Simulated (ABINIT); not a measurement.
# BeSe (F-43m) in ABINIT: notebook

The runs below take BeSe through band structure, with PBE, LDA.

Everything below comes from runs of ABINIT 10.8.3 (patched build). Logs are shortened: lines on timing, memory, paths and dates and some standing lists are left out, and cuts for length are marked. The log counts tension as positive stress, the text compression.

### 1 Starting point

The structure is cubic, space group F-43m (No. 216). Conventional cell: a = 5.070 Å, b = 5.070 Å, c = 5.070 Å, α = 90.00°, β = 90.00°, γ = 90.00°. Se (site symmetry -43m) is surrounded by 4 Be at 2.20 Å. Be (site symmetry -43m) has 4 Se at 2.20 Å as nearest neighbours.

### 2 Band structure, PBE

The input, run.abi:

```
ndtset 2

pp_dirpath "./"
pseudos "Se.GGA_PBE-JTH.xml, Be.GGA_PBE-JTH.xml"

acell 3.5850313806 3.5850313806 3.5850313806 Angstrom
rprim
     0.0000000000     0.7071067812     0.7071067812
     0.7071067812     0.0000000000     0.7071067812
     0.7071067812     0.7071067812     0.0000000000
ntypat 2
znucl 34 4
natom 2
typat 1 2
xred
     0.7500000000     0.7500000000     0.7500000000
     0.0000000000     0.0000000000     0.0000000000

ecut 19.0
pawecutdg 38.0
pawxcdev 0

ixc 11

occopt 3
tsmear 0.00183747

nstep 100

iomode 3
prtwf 0
prteig 0
prtebands 0
enunit 1
prtden1 1

kptopt1 1
ngkpt1 9 9 9
nshiftk1 1
shiftk1 0.0 0.0 0.0
nband1 9
tolvrs1 1.0e-9

iscf2 -2
getden2 1
nband2 15
nbdbuf2 4
tolwfr2 1.0e-11
kptopt2 -9
ndivsm2 6
prteig2 1
prtvol2 -3
kptbounds2
     0.0000000000     0.0000000000     0.0000000000
     0.5000000000     0.0000000000     0.5000000000
     0.5000000000     0.2500000000     0.7500000000
     0.3750000000     0.3750000000     0.7500000000
     0.0000000000     0.0000000000     0.0000000000
     0.5000000000     0.5000000000     0.5000000000
     0.6250000000     0.2500000000     0.6250000000
     0.5000000000     0.2500000000     0.7500000000
     0.5000000000     0.5000000000     0.5000000000
     0.3750000000     0.3750000000     0.7500000000
```

Potentials or basis: JTH PAW PBE v2.0.

On the command line:

```bash
$ abinit run.abi > log 2>&1
```

run.abo:

```text
.Version 10.8.3 of ABINIT
 DATASET    1 : space group F-4 3 m (#216); Bravais cF (face-center cubic)
================================================================================
 Values of the parameters that define the memory need for DATASET  1.
     intxc =       0    ionmov =       0      iscf =      17    lmnmax =       8
     lnmax =       4     mgfft =      30  mpssoang =       2    mqgrid =    3001
     natom =       2  nloc_mem =       2    nspden =       1   nspinor =       1
    nsppol =       1      nsym =      24    n1xccc =       1    ntypat =       2
    occopt =       3   xclevel =       2
       mpw =         889          nfft =       27000          nkpt =          35
 PAW method is used; the additional fine FFT grid is defined by:
   mgfftf=        40    nfftf =     64000
================================================================================
================================================================================

 DATASET    2 : space group F-4 3 m (#216); Bravais cF (face-center cubic)
================================================================================
 Values of the parameters that define the memory need for DATASET  2.
     intxc =       0    ionmov =       0      iscf =      -2    lmnmax =       8
     lnmax =       4     mgfft =      30  mpssoang =       2    mqgrid =    3001
     natom =       2  nloc_mem =       2    nspden =       1   nspinor =       1
    nsppol =       1      nsym =      24    n1xccc =       1    ntypat =       2
    occopt =       3   xclevel =       2
       mpw =         893          nfft =       27000          nkpt =         103
 PAW method is used; the additional fine FFT grid is defined by:
   mgfftf=        40    nfftf =     64000
================================================================================
================================================================================

--------------------------------------------------------------------------------
------------- Echo of variables that govern the present computation ------------
--------------------------------------------------------------------------------
 -outvars: echo values of preprocessed input variables --------
            acell      6.7747274621E+00  6.7747274621E+00  6.7747274621E+00 Bohr
              amu      7.89600000E+01  9.01218200E+00
             ecut      1.90000000E+01 Hartree
           enunit           1
           getden1          0
           getden2          1
             iscf1         17
             iscf2         -2
              ixc          11
           jdtset        1    2
           kptopt1          1
[... 942 lines left out ...]
 ------------------------------------------------
 Atom  Sphere_radius  Integrated_density
    1        2.21132          4.10796227
    2        1.60728          2.56985981

================================================================================

 ----iterations are completed or convergence reached----

 Mean square residual over all n,k,spin=   41.306E-13; max=  99.776E-13
 reduced coordinates (array xred) for    2 atoms
       0.750000000000      0.750000000000      0.750000000000
       0.000000000000      0.000000000000      0.000000000000

 cartesian coordinates (angstrom) at end:
    1      3.80250000005559     3.80250000005559     3.80250000005559
    2      0.00000000000000     0.00000000000000     0.00000000000000
 length scales=  6.774727462119  6.774727462119  6.774727462119 bohr
              =  3.585031380600  3.585031380600  3.585031380600 angstroms
 Eigenvalues (   eV  ) for nkpt= 103  k points:
 kpt#   1, nband= 15, wtk=  1.00000, kpt=  0.0000  0.0000  0.0000 (reduced coord)
 -97.91435  -12.35468    1.72944    1.72944    1.72944    6.43581    6.74690    6.74690
   6.74690   14.17242   14.51307   14.51307   16.62280   16.62280   16.62280
 kpt#   2, nband= 15, wtk=  1.00000, kpt=  0.0294  0.0000  0.0294 (reduced coord)
 -97.91427  -12.34239    1.64856    1.68463    1.68463    6.46108    6.78987    6.81254
   6.81254   14.11502   14.30153   14.53249   16.65913   16.65913   16.89946
 kpt#   3, nband= 15, wtk=  1.00000, kpt=  0.0588  0.0000  0.0588 (reduced coord)
 -97.91428  -12.30566    1.42353    1.55762    1.55762    6.45725    6.97863    7.00188
   7.00188   13.51359   14.37830   14.59072   16.76816   16.76816   17.43992
 kpt#   4, nband= 15, wtk=  1.00000, kpt=  0.0882  0.0000  0.0882 (reduced coord)
 -97.91433  -12.24496    1.09372    1.36677    1.36677    6.38130    7.29605    7.29605
   7.30790   12.80365   14.57979   14.68770   16.95013   16.95013   17.97054
 kpt#   5, nband= 15, wtk=  1.00000, kpt=  0.1176  0.0000  0.1176 (reduced coord)
 -97.91433  -12.16107    0.69831    1.13362    1.13362    6.25997    7.67275    7.67275
   7.68756   12.15055   14.82330   14.85061   17.20533   17.20533   18.42376
 kpt#   6, nband= 15, wtk=  1.00000, kpt=  0.1471  0.0000  0.1471 (reduced coord)
 -97.91427  -12.05517    0.26660    0.87737    0.87737    6.10978    8.01600    8.11177
[... 278 lines left out ...]
 -97.91421  -10.63380   -3.70195   -1.48882   -0.09390    6.17857    9.42734    9.68523
  11.05326   13.34374   14.93889   17.70374   18.48729   21.05493   23.46111
 kpt# 100, nband= 15, wtk=  1.00000, kpt=  0.4125  0.4125  0.6750 (reduced coord)
 -97.91421  -10.56242   -3.51435   -1.91162   -0.25055    5.95896   10.05810   10.25443
  10.54540   13.18636   14.75975   18.16544   19.00325   21.59219   23.77240
 kpt# 101, nband= 15, wtk=  1.00000, kpt=  0.4000  0.4000  0.7000 (reduced coord)
 -97.91425  -10.49738   -3.31610   -2.27465   -0.39378    5.75771    9.76110   10.81963
  10.98281   13.04547   14.67309   18.37920   19.77815   22.05774   23.36087
 kpt# 102, nband= 15, wtk=  1.00000, kpt=  0.3875  0.3875  0.7250 (reduced coord)
 -97.91425  -10.44630   -3.14842   -2.52393   -0.51792    5.58243    9.19617   11.32743
  11.68090   12.95487   14.72359   18.43291   20.57765   22.35614   23.00455
 kpt# 103, nband= 15, wtk=  1.00000, kpt=  0.3750  0.3750  0.7500 (reduced coord)
 -97.91425  -10.41705   -3.12759   -2.53331   -0.61875    5.43682    8.65799   11.71325
  12.16297   13.10097   14.96543   18.35742   21.02988   22.28592   23.03068

== END DATASET(S) ==============================================================
================================================================================

 -outvars: echo values of variables after computation  --------
            acell      6.7747274621E+00  6.7747274621E+00  6.7747274621E+00 Bohr
           etotal1    -2.4404987638E+01
            fcart1    -0.0000000000E+00 -0.0000000000E+00 -0.0000000000E+00
                      -0.0000000000E+00 -0.0000000000E+00 -0.0000000000E+00
            rprim      0.0000000000E+00  7.0710678120E-01  7.0710678120E-01
                       7.0710678120E-01  0.0000000000E+00  7.0710678120E-01
                       7.0710678120E-01  7.0710678120E-01  0.0000000000E+00
           strten1    -1.8190826856E-04 -1.8190826856E-04 -1.8190826856E-04
                       0.0000000000E+00  0.0000000000E+00  0.0000000000E+00
           xangst      3.8025000001E+00  3.8025000001E+00  3.8025000001E+00
                       0.0000000000E+00  0.0000000000E+00  0.0000000000E+00
             xred      7.5000000000E-01  7.5000000000E-01  7.5000000000E-01
                       0.0000000000E+00  0.0000000000E+00  0.0000000000E+00
 Calculation completed.
```

It took 29 s on 1 thread of Arm Neoverse V2, shared host; peak memory 0.12 GiB.

Results:

- Free energy: -664.0935 eV
- Pressure: 5.4 GPa
- Band gap on the k mesh: 2.61 eV, indirect (least direct gap 4.71 eV)
- Band gap along the path: 2.52 eV, indirect (least direct gap 4.71 eV)
- Valence electrons inside the program's atomic spheres: Se 4.11; Be 2.57

Levels at the corners of the path, in eV from the valence-band top:
```
point  band 2  band 3  band 4  band 5  band 6  band 7  band 8  band 9
    Γ  -14.08    0.00    0.00    0.00    4.71    5.02    5.02    5.02
    X  -12.13   -5.30   -2.81   -2.81    2.52    4.17   12.14   12.14
    W  -12.09   -4.59   -4.04   -3.51    6.20    7.33    7.41    8.31
    K  -12.15   -4.86   -4.26   -2.35    3.71    6.93    9.98   10.43
    Γ  -14.08    0.00    0.00    0.00    4.71    5.02    5.02    5.02
    L  -12.63   -5.99   -1.14   -1.14    4.50    5.99    5.99   10.20
    U  -12.15   -4.86   -4.26   -2.35    3.71    6.93    9.98   10.43
    W  -12.09   -4.59   -4.04   -3.51    6.20    7.33    7.41    8.31
    L  -12.63   -5.99   -1.14   -1.14    4.50    5.99    5.99   10.20
    K  -12.15   -4.86   -4.26   -2.35    3.71    6.93    9.98   10.43
```

Caveat: the mesh misses the band edges, which the band path finds closer together.

### 3 Band structure, LDA

Edit run.abi of step 2 so:

```diff
@@ -3,3 +3,3 @@
 pp_dirpath "./"
-pseudos "Se.GGA_PBE-JTH.xml, Be.GGA_PBE-JTH.xml"
+pseudos "Se.LDA_PW-JTH.xml, Be.LDA_PW-JTH.xml"
 
@@ -20,5 +20,4 @@
 pawecutdg 38.0
-pawxcdev 0
 
-ixc 11
+ixc 7
```

Potentials or basis: JTH PAW LDA v2.0.

On the command line:

```bash
$ abinit run.abi > log 2>&1
```

run.abo:

```text
.Version 10.8.3 of ABINIT
 DATASET    1 : space group F-4 3 m (#216); Bravais cF (face-center cubic)
================================================================================
 Values of the parameters that define the memory need for DATASET  1.
     intxc =       0    ionmov =       0      iscf =      17    lmnmax =       8
     lnmax =       4     mgfft =      30  mpssoang =       2    mqgrid =    3001
     natom =       2  nloc_mem =       2    nspden =       1   nspinor =       1
    nsppol =       1      nsym =      24    n1xccc =       1    ntypat =       2
    occopt =       3   xclevel =       1
       mpw =         889          nfft =       27000          nkpt =          35
 PAW method is used; the additional fine FFT grid is defined by:
   mgfftf=        40    nfftf =     64000
================================================================================
================================================================================

 DATASET    2 : space group F-4 3 m (#216); Bravais cF (face-center cubic)
================================================================================
 Values of the parameters that define the memory need for DATASET  2.
     intxc =       0    ionmov =       0      iscf =      -2    lmnmax =       8
     lnmax =       4     mgfft =      30  mpssoang =       2    mqgrid =    3001
     natom =       2  nloc_mem =       2    nspden =       1   nspinor =       1
    nsppol =       1      nsym =      24    n1xccc =       1    ntypat =       2
    occopt =       3   xclevel =       1
       mpw =         893          nfft =       27000          nkpt =         103
 PAW method is used; the additional fine FFT grid is defined by:
   mgfftf=        40    nfftf =     64000
================================================================================
================================================================================

--------------------------------------------------------------------------------
------------- Echo of variables that govern the present computation ------------
--------------------------------------------------------------------------------
 -outvars: echo values of preprocessed input variables --------
            acell      6.7747274621E+00  6.7747274621E+00  6.7747274621E+00 Bohr
              amu      7.89600000E+01  9.01218200E+00
             ecut      1.90000000E+01 Hartree
           enunit           1
           getden1          0
           getden2          1
             iscf1         17
             iscf2         -2
              ixc           7
           jdtset        1    2
           kptopt1          1
           kptopt2         -9
         kptrlatt        9    0    0      0    9    0      0    0    9
          kptrlen1     6.09725472E+01
          kptrlen2     3.00000000E+01
            natom           2
            nband1          9
            nband2         15
           nbdbuf1          0
           nbdbuf2          4
           ndtset           2
           ndivsm1          0
           ndivsm2          6
            ngfft          30      30      30
          ngfftdg          40      40      40
             nkpt1         35
             nkpt2        103
            nstep         100
             nsym          24
[... 887 lines left out ...]
  3.74E-12  7.47E-12  3.39E-12  4.32E-12  2.30E-10  5.27E-07  3.94E-07
 -3.5481E+00 -3.9228E-01 -1.2138E-01 -1.0005E-01 -2.5658E-02  1.9479E-01
  3.2845E-01  4.0650E-01  4.1753E-01  4.6552E-01  5.3349E-01  6.6129E-01
  7.4260E-01  8.1390E-01  8.3521E-01
 Non-SCF case, kpt  103 (  0.37500  0.37500  0.75000), residuals and eigenvalues=
  9.42E-12  5.14E-12  5.83E-12  2.89E-12  6.49E-12  1.13E-12  1.75E-12  3.12E-12
  7.94E-12  1.49E-12  2.73E-12  4.43E-12  9.20E-10  1.32E-06  9.36E-06
 -3.5481E+00 -3.9122E-01 -1.2027E-01 -1.0069E-01 -2.9378E-02  1.8932E-01
  3.0886E-01  4.2045E-01  4.3470E-01  4.7131E-01  5.4251E-01  6.5854E-01
  7.5846E-01  8.1135E-01  8.3687E-01

--- !ResultsGS
iteration_state: {dtset: 2, }
comment   : Summary of ground state results
lattice_vectors:
- [  0.0000000,   4.7904557,   4.7904557, ]
- [  4.7904557,   0.0000000,   4.7904557, ]
- [  4.7904557,   4.7904557,   0.0000000, ]
lattice_lengths: [   6.77473,    6.77473,    6.77473, ]
lattice_angles: [ 60.000,  60.000,  60.000, ] # degrees, (23, 13, 12)
lattice_volume:   2.1986722E+02
convergence: {deltae:  0.000E+00, res2:  0.000E+00, residm:  9.994E-12, diffor:  0.000E+00, }
etotal    :  -2.43377559E+01
entropy   :   0.00000000E+00
fermie    :   1.02214606E-01
cartesian_stress_tensor: null
pressure_GPa: null
xred      :
- [  7.5000E-01,   7.5000E-01,   7.5000E-01, Se]
- [  0.0000E+00,   0.0000E+00,   0.0000E+00, Be]
cartesian_forces: null
force_length_stats: {min: null, max: null, mean: null, }
...

 Integrated electronic density in atomic spheres:
 ------------------------------------------------
 Atom  Sphere_radius  Integrated_density
    1        2.21132          4.11244392
    2        1.60728          2.57250737

================================================================================

 ----iterations are completed or convergence reached----

 Mean square residual over all n,k,spin=   37.231E-13; max=  99.941E-13
 reduced coordinates (array xred) for    2 atoms
       0.750000000000      0.750000000000      0.750000000000
       0.000000000000      0.000000000000      0.000000000000

 cartesian coordinates (angstrom) at end:
    1      3.80250000005559     3.80250000005559     3.80250000005559
    2      0.00000000000000     0.00000000000000     0.00000000000000
 length scales=  6.774727462119  6.774727462119  6.774727462119 bohr
              =  3.585031380600  3.585031380600  3.585031380600 angstroms
 Eigenvalues (   eV  ) for nkpt= 103  k points:
 kpt#   1, nband= 15, wtk=  1.00000, kpt=  0.0000  0.0000  0.0000 (reduced coord)
 -96.54839  -12.56285    1.55867    1.55867    1.55867    6.05235    6.51043    6.51043
   6.51043   13.83326   14.39330   14.39330   16.29059   16.29059   16.29059
 kpt#   2, nband= 15, wtk=  1.00000, kpt=  0.0294  0.0000  0.0294 (reduced coord)
 -96.54835  -12.55064    1.47564    1.51342    1.51342    6.09254    6.54158    6.57614
   6.57614   13.81169   14.11487   14.41274   16.32716   16.32716   16.59425
 kpt#   3, nband= 15, wtk=  1.00000, kpt=  0.0588  0.0000  0.0588 (reduced coord)
 -96.54835  -12.51416    1.24568    1.38528    1.38528    6.13207    6.69479    6.76549
   6.76549   13.29206   14.07144   14.47106   16.43693   16.43693   17.15871
 kpt#   4, nband= 15, wtk=  1.00000, kpt=  0.0882  0.0000  0.0882 (reduced coord)
 -96.54839  -12.45389    0.91079    1.19294    1.19294    6.08545    7.00486    7.05927
   7.05927   12.56788   14.25808   14.56817   16.62011   16.62011   17.69115
 kpt#   5, nband= 15, wtk=  1.00000, kpt=  0.1176  0.0000  0.1176 (reduced coord)
 -96.54839  -12.37061    0.51176    0.95827    0.95827    5.97705    7.38321    7.43486
   7.43486   11.89805   14.51960   14.70397   16.87700   16.87700   18.13318
 kpt#   6, nband= 15, wtk=  1.00000, kpt=  0.1471  0.0000  0.1471 (reduced coord)
 -96.54835  -12.26550    0.07829    0.70064    0.70064    5.83302    7.71951    7.87186
[... 278 lines left out ...]
 -96.54833  -10.85884   -3.88142   -1.66704   -0.27223    5.90478    9.15485    9.43815
  10.77046   13.00761   14.71554   17.33897   18.12084   20.85677   23.20082
 kpt# 100, nband= 15, wtk=  1.00000, kpt=  0.4125  0.4125  0.6750 (reduced coord)
 -96.54833  -10.78857   -3.69027   -2.09200   -0.42965    5.68248    9.78028   10.00250
  10.26691   12.86387   14.54145   17.75395   18.66119   21.39230   23.46157
 kpt# 101, nband= 15, wtk=  1.00000, kpt=  0.4000  0.4000  0.7000 (reduced coord)
 -96.54835  -10.72460   -3.48520   -2.46030   -0.57352    5.47852    9.49687   10.56114
  10.68344   12.73886   14.46057   17.94727   19.43189   21.85452   23.05841
 kpt# 102, nband= 15, wtk=  1.00000, kpt=  0.3875  0.3875  0.7250 (reduced coord)
 -96.54836  -10.67442   -3.30299   -2.72258   -0.69818    5.30039    8.93763   11.06139
  11.36155   12.66749   14.51692   17.99469   20.20712   22.14733   22.72723
 kpt# 103, nband= 15, wtk=  1.00000, kpt=  0.3750  0.3750  0.7500 (reduced coord)
 -96.54835  -10.64575   -3.27278   -2.73998   -0.79942    5.15171    8.40442   11.44098
  11.82882   12.82501   14.76238   17.91972   20.63875   22.07794   22.77246

== END DATASET(S) ==============================================================
================================================================================

 -outvars: echo values of variables after computation  --------
            acell      6.7747274621E+00  6.7747274621E+00  6.7747274621E+00 Bohr
           etotal1    -2.4337755852E+01
            fcart1     1.4052134992E-29 -1.4052134992E-29  0.0000000000E+00
                      -1.4052134992E-29  1.4052134992E-29 -1.4012984643E-45
            rprim      0.0000000000E+00  7.0710678120E-01  7.0710678120E-01
                       7.0710678120E-01  0.0000000000E+00  7.0710678120E-01
                       7.0710678120E-01  7.0710678120E-01  0.0000000000E+00
           strten1    -2.0913876345E-05 -2.0913876345E-05 -2.0913876345E-05
                       0.0000000000E+00  0.0000000000E+00  0.0000000000E+00
           xangst      3.8025000001E+00  3.8025000001E+00  3.8025000001E+00
                       0.0000000000E+00  0.0000000000E+00  0.0000000000E+00
             xred      7.5000000000E-01  7.5000000000E-01  7.5000000000E-01
                       0.0000000000E+00  0.0000000000E+00  0.0000000000E+00
 Calculation completed.
```

It took 26 s on 1 thread of Arm Neoverse V2, shared host; peak memory 0.11 GiB.

What came out:

```yaml
Free_energy: -662.2641 eV
Pressure: 0.6 GPa
Band_gap_on_the_k_mesh: 2.46 eV, indirect (least direct gap 4.49 eV)
Band_gap_along_the_path: 2.37 eV, indirect (least direct gap 4.49 eV)
Valence_electrons_inside_the_program's_atomic_spheres: Se 4.11; Be 2.57
```

Levels at the corners of the path, in eV from the valence-band top:
```
point  band 2  band 3  band 4  band 5  band 6  band 7  band 8  band 9  band 10
    Γ  -14.12    0.00    0.00    0.00    4.49    4.95    4.95    4.95    12.27
    X  -12.19   -5.29   -2.82   -2.82    2.37    4.12   11.98   11.98    15.01
    W  -12.15   -4.55   -4.07   -3.54    6.08    7.19    7.29    8.30    13.66
    K  -12.20   -4.83   -4.30   -2.36    3.59    6.85    9.88   10.27    11.27
    Γ  -14.12    0.00    0.00    0.00    4.49    4.95    4.95    4.95    12.27
    L  -12.68   -6.00   -1.14   -1.14    4.41    5.92    5.92    9.97    13.69
    U  -12.20   -4.83   -4.30   -2.36    3.59    6.85    9.88   10.27    11.27
    W  -12.15   -4.55   -4.07   -3.54    6.08    7.19    7.29    8.30    13.66
    L  -12.68   -6.00   -1.14   -1.14    4.41    5.92    5.92    9.97    13.69
    K  -12.20   -4.83   -4.30   -2.36    3.59    6.85    9.88   10.27    11.27
```

Caveat: the mesh misses the band edges, which the band path finds closer together. LDA gaps usually lie below the measured ones, often by a third to a half.
